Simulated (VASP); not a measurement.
# HfO2 (Fm-3m) in VASP: notebook, part 2 of 2

VASP 6.6.1. Earlier steps stand in the parts before.

## Step 3: Band structure, r2SCAN

INCAR

```
PREC     = Accurate       # precision mode
ENCUT    = 520            # plane-wave cutoff, eV
EDIFF    = 1E-6           # SCF threshold, eV
ISMEAR   = 0              # smearing method
SIGMA    = 0.02           # smearing width, eV
LREAL    = False          # projectors in reciprocal space
LASPH    = True           # aspherical terms in the spheres
NELM     = 80             # most SCF steps
ALGO     = Normal         # electronic algorithm
ISIF     = 2              # what is computed and relaxed
LWAVE    = False          # write WAVECAR
LCHARG   = False          # write CHGCAR
LMAXMIX  = 4              # l up to which the mixer works
METAGGA  = R2SCAN         # meta-GGA
LMIXTAU  = True         
NBANDS   = 18             # bands
```

KPOINTS

```
Automatic mesh
0
Gamma
  8 8 8
```

POSCAR

```
HfO2
1.0
    0.0000000000      2.5093900000      2.5093900000
    2.5093900000      0.0000000000      2.5093900000
    2.5093900000      2.5093900000      0.0000000000
Hf O
1 2
Direct
    0.0000000000      0.0000000000      0.0000000000
    0.7500000000      0.7500000000      0.7500000000
    0.2500000000      0.2500000000      0.2500000000
```

KPOINTS_OPT

```
path GXWKGLUWLK,UX
15
line-mode
reciprocal
 0.0000000000  0.0000000000  0.0000000000  G
 0.5000000000  0.0000000000  0.5000000000  X

 0.5000000000  0.0000000000  0.5000000000  X
 0.5000000000  0.2500000000  0.7500000000  W

 0.5000000000  0.2500000000  0.7500000000  W
 0.3750000000  0.3750000000  0.7500000000  K

 0.3750000000  0.3750000000  0.7500000000  K
 0.0000000000  0.0000000000  0.0000000000  G

 0.0000000000  0.0000000000  0.0000000000  G
 0.5000000000  0.5000000000  0.5000000000  L

 0.5000000000  0.5000000000  0.5000000000  L
 0.6250000000  0.2500000000  0.6250000000  U

 0.6250000000  0.2500000000  0.6250000000  U
 0.5000000000  0.2500000000  0.7500000000  W

 0.5000000000  0.2500000000  0.7500000000  W
 0.5000000000  0.5000000000  0.5000000000  L

 0.5000000000  0.5000000000  0.5000000000  L
 0.3750000000  0.3750000000  0.7500000000  K

 0.6250000000  0.2500000000  0.6250000000  U
 0.5000000000  0.0000000000  0.5000000000  X
```

Potentials or basis: VASP PAW PBE potentials, release 64 (Hf_pv, O).

Started as:

```sh
$ cat potpaw_PBE.64/Hf_pv/POTCAR potpaw_PBE.64/O/POTCAR > POTCAR
$ mpirun -np 1 vasp_std > vasp.out
```

Run time: 4.1 min. Hardware: 1 thread of Intel Xeon Platinum 8259CL at 2.50GHz (Skylake/Cascade Lake), shared host; peak memory 0.18 GiB.

It converged, with:

- Free energy: -68.5497 eV
- Pressure: 2.6 GPa
- Band gap on the k mesh: 4.39 eV, direct
- Band gap along the path: 4.38 eV, direct

Levels at the corners of the path, in eV from the valence-band top:
| point | band 9 | band 10 | band 11 | band 12 | band 13 | band 14 |
| --- | --- | --- | --- | --- | --- | --- |
| Γ | -0.65 | -0.65 | -0.65 | 4.48 | 4.48 | 6.72 |
| X | -1.61 | -1.61 | 0.00 | 4.38 | 6.18 | 7.46 |
| X | -1.61 | -1.61 | 0.00 | 4.38 | 6.18 | 7.46 |
| W | -2.70 | -1.45 | -0.23 | 5.42 | 5.83 | 7.89 |
| W | -2.70 | -1.45 | -0.23 | 5.42 | 5.83 | 7.89 |
| K | -2.36 | -1.37 | -0.36 | 4.91 | 6.10 | 7.74 |
| K | -2.36 | -1.37 | -0.36 | 4.91 | 6.10 | 7.74 |
| Γ | -0.65 | -0.65 | -0.65 | 4.48 | 4.48 | 6.72 |
| Γ | -0.65 | -0.65 | -0.65 | 4.48 | 4.48 | 6.72 |
| L | -2.88 | -1.93 | -1.93 | 5.22 | 5.22 | 7.79 |
| L | -2.88 | -1.93 | -1.93 | 5.22 | 5.22 | 7.79 |
| U | -2.36 | -1.37 | -0.36 | 4.91 | 6.10 | 7.74 |
| U | -2.36 | -1.37 | -0.36 | 4.91 | 6.10 | 7.74 |
| W | -2.70 | -1.45 | -0.23 | 5.42 | 5.83 | 7.89 |
| W | -2.70 | -1.45 | -0.23 | 5.42 | 5.83 | 7.89 |
| L | -2.88 | -1.93 | -1.93 | 5.22 | 5.22 | 7.79 |
| L | -2.88 | -1.93 | -1.93 | 5.22 | 5.22 | 7.79 |
| K | -2.36 | -1.37 | -0.36 | 4.91 | 6.10 | 7.74 |
| U | -2.36 | -1.37 | -0.36 | 4.91 | 6.10 | 7.74 |
| X | -1.61 | -1.61 | 0.00 | 4.38 | 6.18 | 7.46 |

Caveat: the PAW data sets were made with another functional, which shifts forces and pressure a little; spin-orbit coupling is left out, which moves the levels of the heavy elements.

## Step 4: Band structure, TB-mBJ

POSCAR is that of step 3.

INCAR.step1

```
PREC     = Accurate       # precision mode
ENCUT    = 520            # plane-wave cutoff, eV
EDIFF    = 1E-5           # SCF threshold, eV
ISMEAR   = 0              # smearing method
SIGMA    = 0.02           # smearing width, eV
LREAL    = False          # projectors in reciprocal space
LASPH    = True           # aspherical terms in the spheres
NELM     = 80             # most SCF steps
ALGO     = Normal         # electronic algorithm
ISIF     = 2              # what is computed and relaxed
LWAVE    = True           # write WAVECAR
LCHARG   = False          # write CHGCAR
LMAXMIX  = 4              # l up to which the mixer works
NBANDS   = 18             # bands
GGA      = PE             # functional
```

INCAR.step2

```
PREC     = Accurate       # precision mode
ENCUT    = 520            # plane-wave cutoff, eV
EDIFF    = 1E-6           # SCF threshold, eV
ISMEAR   = 0              # smearing method
SIGMA    = 0.02           # smearing width, eV
LREAL    = False          # projectors in reciprocal space
LASPH    = True           # aspherical terms in the spheres
NELM     = 80             # most SCF steps
ALGO     = Normal         # electronic algorithm
ISIF     = 2              # what is computed and relaxed
LWAVE    = False          # write WAVECAR
LCHARG   = False          # write CHGCAR
LMAXMIX  = 4              # l up to which the mixer works
METAGGA  = MBJ            # meta-GGA
NBANDS   = 18             # bands
ISTART   = 1
```

KPOINTS is that of step 3.

KPOINTS_OPT is that of step 3.

Potentials or basis: VASP PAW PBE potentials, release 64 (Hf_pv, O).

Started as:

```sh
$ cat potpaw_PBE.64/Hf_pv/POTCAR potpaw_PBE.64/O/POTCAR > POTCAR
$ cp INCAR.step1 INCAR
$ mpirun -np 1 vasp_std > vasp.out
$ cp INCAR.step2 INCAR
$ mpirun -np 1 vasp_std > vasp.out
```

OUTCAR:

```text
PREC = Accurate
   ENCUT = 520
   EDIFF = 1E-6
   ISMEAR = 0
   LREAL = False
   LASPH = True
   NELM = 80
   ISIF = 2
   METAGGA = MBJ
   ISTART = 1

 ion  position               nearest neighbor table
   1  0.000  0.000  0.000-   2 2.17   2 2.17   2 2.17   2 2.17   3 2.17   3 2.17   3 2.17   3 2.17

   2  0.750  0.750  0.750-   1 2.17   1 2.17   1 2.17   1 2.17
   3  0.250  0.250  0.250-   1 2.17   1 2.17   1 2.17   1 2.17

  LATTYP: Found a face centered cubic cell.
 ALAT       =     5.0187800000

  Lattice vectors:

 A1 = (   0.0000000000,   2.5093900000,   2.5093900000)
 A2 = (   2.5093900000,   0.0000000000,   2.5093900000)
 A3 = (   2.5093900000,   2.5093900000,   0.0000000000)

Analysis of symmetry for initial positions (statically):
=====================================================================
 Subroutine PRICEL returns:
 Original cell was already a primitive cell.

 Routine SETGRP: Setting up the symmetry group for a
 face centered cubic supercell.

 Subroutine GETGRP returns: Found 48 space group operations
 (whereof 48 operations were pure point group operations)
 out of a pool of 48 trial point group operations.

The static configuration has the point symmetry O_h .

Analysis of symmetry for dynamics (positions and initial velocities):
=====================================================================
 Subroutine PRICEL returns:
 Original cell was already a primitive cell.

 Routine SETGRP: Setting up the symmetry group for a
 face centered cubic supercell.

 Subroutine GETGRP returns: Found 48 space group operations
 (whereof 48 operations were pure point group operations)
 out of a pool of 48 trial point group operations.

The dynamic configuration has the point symmetry O_h .

 Subroutine INISYM returns: Found 48 space group operations
 (whereof 48 operations are pure point group operations),
 and found     1 'primitive' translations
[... 114 lines left out ...]
   IALGO  =     38    algorithm
   IMIX   =      4    mixing-type and parameters
     AMIX     =   0.40;   BMIX     =  1.00
     AMIX_MAG =   1.60;   BMIX_MAG =  1.00
  volume/ion in A,a.u.               =      10.53        71.09
  Fermi-wavevector in a.u.,A,eV,Ry     =   1.450900  2.741804 28.641782  2.105112
  Thomas-Fermi vector in A             =   2.568459
   LORBIT       =      0    0 simple, 1 ext, 2 COOP (PROOUT), +10 PAW based schemes
   METAGGA = MBJ    functional components
   LHFCALC =     F    Hartree Fock is set to
   AEXX    =    0.0000 exact exchange contribution
   IVDW    =     0    specifies the selected vdW correction
   LEPSILON=     F    determine dielectric tensor
   LRPA    =     F    only Hartree local field effects (RPA)
 non-spin polarized calculation
 Gauss-broadening in eV      SIGMA  =   0.02
  energy-cutoff  :      520.00
  volume of cell :       31.60
 maximum number of plane-waves:       877
 NGX is ok and might be reduce to    28
   NGX = 13   NGY = 13   NGZ = 13

 number of electron      21.9999997 magnetization

 Free energy of the ion-electron system (eV)
  ---------------------------------------------------
  ext. energy  EPLUGINS =         0.00000000
  ---------------------------------------------------
  free energy    TOTEN  =       772.86197152 eV

  energy without entropy =      772.86197152  energy(sigma->0) =      772.86197152

 E-fermi :   5.4504     XC(G=0): -10.5936

 val. band max:        5.2600683823   @ k =   0.5000   0.5000   0.0000
 cond. band min:      11.0980438779   @ k =   0.0000   0.0000   0.0000
 fundamental gap:      5.8379754957
 Fermi energy:         5.4504428343

 k-point     1 :       0.0000    0.0000    0.0000
  band No.  band energies     occupation
      1     -23.2455      2.00000
      2     -23.2455      2.00000
      3     -23.2454      2.00000
      4     -14.6838      2.00000
      5     -12.0478      2.00000
      6       0.0935      2.00000
[... 481 lines left out ...]
      5     -12.6775      2.00000
      6       0.8594      2.00000
[... 10 lines left out ...]
     17      15.5417      0.00000
     18      18.9055      0.00000

 [... further k-points ...]

------------------------ aborting loop because EDIFF is reached ----------------------------------------

  FORCE on cell =-STRESS in cart. coord.  units (eV):
  Direction    XX          YY          ZZ          XY          YZ          ZX
  --------------------------------------------------------------------------------------
  -------------------------------------------------------------------------------------
  Total      -22.4119739    -22.4119739    -22.4119739      0.0000000     -0.0000000     -0.0000000
  in kB    -1136.2037152  -1136.2037152  -1136.2037152      0.0000000     -0.0000000     -0.0000000
  external PRESSURE =   -1136.2037152 kB  Pullay stress =       0.0000000 kB

 VOLUME and BASIS-vectors are now :
 -----------------------------------------------------------------------------
  energy-cutoff  :      520.00
  volume of cell :       31.60
      direct lattice vectors                 reciprocal lattice vectors
     0.000000000  2.509390000  2.509390000    -0.199251611  0.199251611  0.199251611
     2.509390000  0.000000000  2.509390000     0.199251611 -0.199251611  0.199251611
     2.509390000  2.509390000  0.000000000     0.199251611  0.199251611 -0.199251611

 POSITION                                       TOTAL-FORCE (eV/Angst)
 -----------------------------------------------------------------------------------
      0.00000      0.00000      0.00000         0.000000      0.000000     -0.000000
      3.76408      3.76408      3.76408        -0.000000     -0.000000     -0.000000
      1.25469      1.25469      1.25469        -0.000000      0.000000      0.000000
 -----------------------------------------------------------------------------------
    total drift:                                0.000000      0.000000      0.000000

  FREE ENERGIE OF THE ION-ELECTRON SYSTEM (eV)
  ---------------------------------------------------
  free  energy   TOTEN  =       772.8619715217 eV

  energy  without entropy=      772.8619715217  energy(sigma->0) =      772.86197152
```

OSZICAR.step1:

```text
N       E                     dE             d eps       ncg     rms          rms(c)
DAV:   1     0.949837575681E+02    0.94984E+02   -0.12750E+04  1052   0.122E+03
DAV:   2    -0.316679193084E+02   -0.12665E+03   -0.12169E+03  1300   0.295E+02
DAV:   3    -0.359195461083E+02   -0.42516E+01   -0.42364E+01  1212   0.472E+01
DAV:   4    -0.359448043324E+02   -0.25258E-01   -0.25250E-01  1270   0.400E+00
DAV:   5    -0.359449512819E+02   -0.14695E-03   -0.14695E-03  1170   0.294E-01    0.515E+01
DAV:   6    -0.303311595254E+02    0.56138E+01   -0.19656E+01  1066   0.326E+01    0.436E+01
DAV:   7    -0.302512319366E+02    0.79928E-01   -0.64877E-01  1204   0.666E+00    0.297E+01
DAV:   8    -0.302376834821E+02    0.13548E-01   -0.23383E-01  1142   0.450E+00    0.907E+00
DAV:   9    -0.302198172886E+02    0.17866E-01   -0.58878E-02  1128   0.200E+00    0.257E+00
DAV:  10    -0.302198980588E+02   -0.80770E-04   -0.32141E-03  1156   0.436E-01    0.199E-01
DAV:  11    -0.302199462526E+02   -0.48194E-04   -0.15822E-04  1222   0.112E-01    0.201E-01
DAV:  12    -0.302199556668E+02   -0.94141E-05   -0.33017E-05  1112   0.390E-02
   1 F= -.30219956E+02 E0= -.30219956E+02  d E =-.201168E-52
```

Wall time 3.3 min (1 thread of Intel Xeon Platinum 8259CL at 2.50GHz (Skylake/Cascade Lake), shared host); peak memory 0.18 GiB.

Results:

```yaml
Band_gap_on_the_k_mesh: 5.84 eV, indirect (least direct gap 5.85 eV)
Band_gap_along_the_path: 5.84 eV, indirect (least direct gap 5.85 eV)
```

Levels at the corners of the path, in eV from the valence-band top:
```
point  band 9  band 10  band 11  band 12  band 13  band 14
    Γ   -0.54    -0.54    -0.54     5.84     5.84     8.38
    X   -1.42    -1.42     0.00     5.85     7.60     8.05
    X   -1.42    -1.42     0.00     5.85     7.60     8.05
    W   -2.42    -1.27    -0.21     6.75     7.23     8.51
    W   -2.42    -1.27    -0.21     6.75     7.23     8.51
    K   -2.11    -1.21    -0.32     6.28     7.46     8.39
    K   -2.11    -1.21    -0.32     6.28     7.46     8.39
    Γ   -0.54    -0.54    -0.54     5.84     5.84     8.38
    Γ   -0.54    -0.54    -0.54     5.84     5.84     8.38
    L   -2.46    -1.75    -1.75     6.57     6.57     8.41
    L   -2.46    -1.75    -1.75     6.57     6.57     8.41
    U   -2.11    -1.21    -0.32     6.28     7.46     8.39
    U   -2.11    -1.21    -0.32     6.28     7.46     8.39
    W   -2.42    -1.27    -0.21     6.75     7.23     8.51
    W   -2.42    -1.27    -0.21     6.75     7.23     8.51
    L   -2.46    -1.75    -1.75     6.57     6.57     8.41
    L   -2.46    -1.75    -1.75     6.57     6.57     8.41
    K   -2.11    -1.21    -0.32     6.28     7.46     8.39
    U   -2.11    -1.21    -0.32     6.28     7.46     8.39
    X   -1.42    -1.42     0.00     5.85     7.60     8.05
```

Caveat: the PAW data sets were made with another functional, which shifts forces and pressure a little; spin-orbit coupling is left out, which moves the levels of the heavy elements.

## Step 5: Summary

```tsv
level	gap on the mesh (eV)
PBEsol	3.75
r2SCAN	4.39
TB-mBJ	5.84
```

Alike in all rows: task band structure; potentials or basis VASP PAW PBE potentials, release 64 (Hf_pv, O); no spin polarisation; cell as given; k mesh 8 × 8 × 8; cutoff (eV) 520; smearing gaussian 0.02 eV.

On the cell as given the gap runs from 3.75 eV (PBEsol) to 5.84 eV (TB-mBJ).

Caveats: the PAW data sets were made with another functional, which shifts forces and pressure a little; spin-orbit coupling is left out, which moves the levels of the heavy elements.

Total energies depend on the potentials used, so only differences within one code and one set of settings carry meaning.
